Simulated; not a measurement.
Axial (c/a) deformation path in VO2

Method: DFT PBE+U+D3(BJ), scalar-relativistic, plane waves, PAW. The runs took a 420 eV cutoff, a Γ-centred 12×12×8 mesh and Gaussian smearing (0.05 eV). U_eff on d shells: V 3.25 eV. Collinear spins, started from moments 0.9, 0.0, 0.0 μB in atom order; the magnetic state may not be the lowest. Energies are free energies at this smearing, counted from the undisturbed cell; pressure is positive in compression.

The starting cell (relaxed at this level; this form isn't the usual structure):

```
V O
1.0
     2.47944   -1.52433    0.04145
     2.47944    1.52433    0.04145
    -1.45348    0.00000    4.41630
V O
1 2
Direct
  0.00000 0.00000 0.00000
  0.73478 0.73478 0.21378
  0.26522 0.26522 0.78622
```

At fixed volume and fractional coordinates, lengths along (0.000, 0.000, 1.000) are scaled against those across it; ρ is that ratio over its starting value.

```tsv
ρ	ΔE (meV/atom)
0.850	82.8
0.920	23.2
1.000	0.0
1.200	133.4
```

Time and hardware: 3 of the runs behind this (PBE+U+D3(BJ) single point; inputs of 3 atoms) took 60 s to 1.8 min of wall time each, on one thread of AMD EPYC 9R45 (Zen 5). The hosts were shared, so the times are rough. The program was a development build.
